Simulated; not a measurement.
WO3 with an O vacancy — gradients around a point defect

Defect: an O vacancy, cell charge +2, 31 atoms; a supercell of WO3 (space group P4/nmm) built from a computed structure from the Materials Project (it need not be an observed phase), with the ions relaxed around the defect (PBE).

Space group I4mm (No. 107); a = 10.6500, c = 7.8890 Å.

```
site  Wyckoff  site symmetry       x       y       z
  W1       2a            4mm  0.5000  0.5000  0.2317
  W2       2a            4mm  0.0000  0.0000  0.2663
  W3       4b           2mm.  0.5000  0.0000  0.2887
  W5       8c            ..m  0.2487  0.2487  0.7195
  O9       2a            4mm  0.5000  0.5000  0.9993
 O10       4b           2mm.  0.5000  0.0000  0.5103
 O12       8c            ..m  0.2358  0.2358  0.4992
 O16       8c            ..m  0.3785  0.3785  0.7201
 O17       8c            ..m  0.3782  0.3782  0.2750
 O18      16e              1  0.3741  0.8737  0.7555
```

One atom of each set is listed; the run and its k-mesh use a cell of 31 atoms with edges of 8.50, 8.50, 8.50 Å.

The vacancy sits at fractional position (0.5000, 0.5000, 0.5054).

Method: Kohn–Sham DFT, PBE, plane waves and PAW, scalar-relativistic, 420 eV cutoff, Γ-centred 3×3×3 k-points, Fermi–Dirac smearing 0.01 eV, cell charge +2.

C_Q = eQV_zz/h, which is 24.18 MHz for Q = 1 b and V_zz = 10²¹ V/m²; η = (V_xx − V_yy)/V_zz.

Moments used: Q(17O) = -25.58 mb. A dash for C_Q marks nuclei without such a moment.

Problem. What gradients do the nuclei at and around the defect feel?

Solution. The run is not spin-polarised.

```tsv
site	atoms alike	distance (Å)	V_zz (10²¹ V/m²)	η	C_Q (MHz)
W2	1	2.06	67.9	0.00	–
W1	1	2.16	71.5	0.00	–
O16	4	2.49	5.97	0.75	-3.69
O17	4	2.58	5.58	0.79	-3.45
O9	1	3.90	7.88	0.00	-4.88
O12	4	3.98	-3.07	0.53	1.90
O10	2	5.33	1.15	0.04	-0.713
W3	2	5.59	11.40	0.05	–
```

The nearest sites are listed, then the nearest (where missing) and the farthest of each element: 8 of 10 sites, with |V_zz| up to 30.0 on the others.

In the pure host the sites of O and W aren't cubic and carry a gradient already, which isn't given here, so their values aren't the defect's effect alone.

The defect repeats with the cell of 31 atoms, so it feels its images. O9, O10 and W3 lie about as near to a second image as to the first, so V_zz and η there (zeros too) aren't those beside a lone defect. A uniform background compensates the cell's charge. Without spin–orbit coupling the gradients at and beside W can be off by some per cent, at some sites by more.

The relaxation (7 steps) took 2.8 min of wall time (2.8 min of CPU time) and 1.1 GiB at its peak, on 1 thread of AMD EPYC 9R14 (Zen 4) (x86_64; 2 cores open to the job, memory cap 3.0 GiB, no GPU), a shared host with a load of 0.2 a core.
